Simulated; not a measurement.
A plane-wave DFT run (scalar-relativistic PAW potentials unless the input names others): input and command.

```yaml
crystal:
  lattice:
    - [2.19118502, 0.0, 0.0]
    - [0.0, 2.19118502, 0.0]
    - [0.0, 0.0, 2.72489251]
  atoms:
    - { symbol: Hg, position: [0.0, 0.0, 0.0] }
    - { symbol: Pd, position: [0.5, 0.5, 0.5] }
basis:
  ecutwfc: 420
kpoints:
  mp_grid: { grid: [14, 14, 12] }
hamiltonian:
  xc: pbe
scf:
  occupations: { method: gaussian, width: 0.1 }
  max_iter: 100
output:
  forces: true
  eigenvalues: true
  stress: true
```

```bash
dft run input.yaml --threads 1 --pin off --max-ram 2560MiB --backend cpu --events-out ev --progress --plain --runs-dir out
```

Abridged log:
```
Basis set: ecut = 420 eV, 253 PW (Γ), exchange–correlation on 30×30×40 points (8 copies of the dense FFT grid, shifted against one another)
Bands: 23, of which v1, the nominal top of the filled ones, is band 19 counted from 1 (18 counted from 0)
Symmetry: 16 space group operations
k-points: 252 of 2352
SCF iter   1: F=—  HF=-20746.093897 eV  |F-HF|=—  |Δ(HF+E_count)|=         —  Δρ=4.91e-1  dr2=1.35e1  ethr=1.77e-3  ⟨swp⟩=5.5  Hψ=27509  notcnv=0
SCF iter   2: F=—  HF=-20742.005582 eV  |F-HF|=—  |Δ(HF+E_count)|=    4.09e0  Δρ=2.54e-1  dr2=3.27e0  ethr=1.77e-3  ⟨swp⟩=3.0  Hψ=14239  notcnv=0  defer=48
SCF iter   3: F=—  HF=-20740.759619 eV  |F-HF|=—  |Δ(HF+E_count)|=    1.25e0  Δρ=2.95e-2  dr2=1.05e-1  ethr=1.77e-3  ⟨swp⟩=3.0  Hψ=13038  notcnv=0  defer=48
SCF iter   4: F=—  HF=-20740.749668 eV  |F-HF|=—  |Δ(HF+E_count)|=   9.95e-3  Δρ=1.49e-2  dr2=2.33e-2  ethr=2.75e-4  ⟨swp⟩=2.6  Hψ=11893  notcnv=0  defer=47
SCF iter   5: F=—  HF=-20740.745944 eV  |F-HF|=—  |Δ(HF+E_count)|=   3.72e-3  Δρ=5.06e-3  dr2=2.49e-3  ethr=6.12e-5  ⟨swp⟩=2.1  Hψ=7821  notcnv=0  defer=46
SCF iter   6: F=—  HF=-20740.745524 eV  |F-HF|=—  |Δ(HF+E_count)|=   4.20e-4  Δρ=7.35e-4  dr2=5.27e-5  ethr=6.56e-6  ⟨swp⟩=2.4  Hψ=9620  notcnv=0  defer=46
SCF iter   7: F=—  HF=-20740.745513 eV  |F-HF|=—  |Δ(HF+E_count)|=   1.13e-5  Δρ=7.80e-5  dr2=4.73e-7  ethr=1.39e-7  ⟨swp⟩=2.0  Hψ=9556  notcnv=0  defer=46
SCF iter   8: F=-20740.745513 eV  HF=-20740.745513 eV  |F-HF|=4.35e-9  |Δ(HF+E_count)|=   3.92e-9  Δρ=7.70e-6  dr2=4.10e-9  ethr=2.63e-10  ⟨swp⟩=8.2  Hψ=30489  notcnv=0
SCF 1 converged in 8 iterations: F = -20740.745513 eV  dr2 = 4.10e-9
SCF converged after 8 iterations
Free energy (F): -20740.745513 eV
Harris-Foulkes:  -20740.745513 eV  (|F-HF|=4.35e-9)
Internal energy: -20740.744385 eV  (E = F + TS)
E sigma→0 (E₀):  -20740.744949 eV
Entropy (-TS):   -0.001128 eV (-0.564 meV/atom)
Fermi energy:    62.954520 eV
--- Forces (eV/Å), atoms counted from 1 ---
  atom   1  Hg     0.00000000     0.00000000     0.00000000
  atom   2  Pd     0.00000000     0.00000000     0.00000000
--- Stress (GPa, compression-positive) ---
     1757.927217       0.000000       0.000000
        0.000000    1757.927217       0.000000
        0.000000       0.000000    1745.350377
  P = ⅓ Tr σ = 1753.7349 GPa (17537.349 kbar)
```

**Question.** The run was meant for a cell not far from equilibrium. Find the fault.

**Answer.** The fault is a lattice far too small (lattice vectors times 0.700). Setting it back cures it. The run converged all the same, with an energy at zero smearing 22.9 eV/atom above the reference's, pressure 1753.73 GPa, largest force 0.000 eV/Å, no gap on the mesh, so convergence alone doesn't show that an input is right. A reference run of the cell with lattice vectors 3.1303 0.0000 0.0000; 0.0000 3.1303 0.0000; 0.0000 0.0000 3.8927 Å and the atoms in their places converged, and the end of its own relaxation has pressure -5.66 GPa, largest force 0.000 eV/Å, no gap on the mesh (its cell was held, or driven to that pressure on purpose).

The run took 4.9 s on 1 thread of Arm Neoverse V2, with other jobs on the host, peak memory 0.33 GiB.